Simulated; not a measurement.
BaFeO3:

```
Ba Fe O
1.0
     4.02000    0.00000    0.00000
     0.00000    4.02000    0.00000
     0.00000    0.00000    4.02000
Ba Fe O
1 1 3
Direct
  0.00000 0.00000 0.00000
  0.50000 0.50000 0.50000
  0.50000 0.00000 0.50000
  0.00000 0.50000 0.50000
  0.50000 0.50000 0.00000
```

Base run:

- Program: an electronic-structure code
- Functional: LDA
- Potentials or basis: built-in PAW
- Cutoff: 420 eV
- Density cutoff: 1680 eV
- k mesh: 5 × 5 × 5
- Occupations: fermi-dirac, width 0.05 eV
- Spin: non-collinear spin, ferromagnetic start, spin-orbit coupling
- Starting moments: [[0.0, 0.0, 0.0], [0.0, 0.0, 3.0], [0.0, 0.0, 0.0], [0.0, 0.0, 0.0], [0.0, 0.0, 0.0]] μB

Its results: band gap on the k mesh none (metal or under the smearing width); pressure -17.5 GPa; net moment 3.74 μB per cell.

Question: After a change of settings the same cell gave: band gap on the k mesh none (metal or under the smearing width); pressure -8.2 GPa; net moment 4.00 μB per cell. Which change was it?
A. functional from LDA to PBEsol; k mesh from 5 × 5 × 5 to 7 × 7 × 7
B. functional from LDA to r2SCAN; cutoff from 420 eV to 500 eV; density cutoff from 1680 eV to 2000 eV
C. functional from LDA to PBEsol; moments at the start from [0.0, 0.0, 0.0, 0.0, 0.0, 3.0, 0.0, 0.0, to [0.0, 0.0, 0.0, 2.12, 2.12, 0.0, 0.0, 0.

Answer: B.

Caveats: a cell with one magnetic atom can't hold antiferromagnetic order, which such compounds often take; semilocal functionals often make such compounds metallic where correlation or magnetic order opens a gap, which also shifts bond lengths; the PAW data sets come from PBE, with cores solved anew for the run's functional, which leaves a small shift of forces and pressure; so large a pressure means that the cell lies far from this level's equilibrium, or that cutoff or potentials fall short (some runs); the magnetic or orbital state may not be the lowest (some runs).

Not every run made on this cell is shown here.

Wall times with 5 atoms in the input: PBEsol band structure with spin-orbit coupling (2 runs), 29 to 32 s each; LDA band structure with spin-orbit coupling, 41 s; r2SCAN band structure with spin-orbit coupling, 98 s. They ran on 2 threads of various AMD EPYC, Arm Neoverse and Intel Xeon processors. Launch command: `dft run input.yaml --threads 2 --pin off --max-ram 5632MiB --backend cpu --events-out ev --progress --plain --runs-dir out`. This isn't a like-for-like benchmark. The hosts were shared, and the program was a development build.
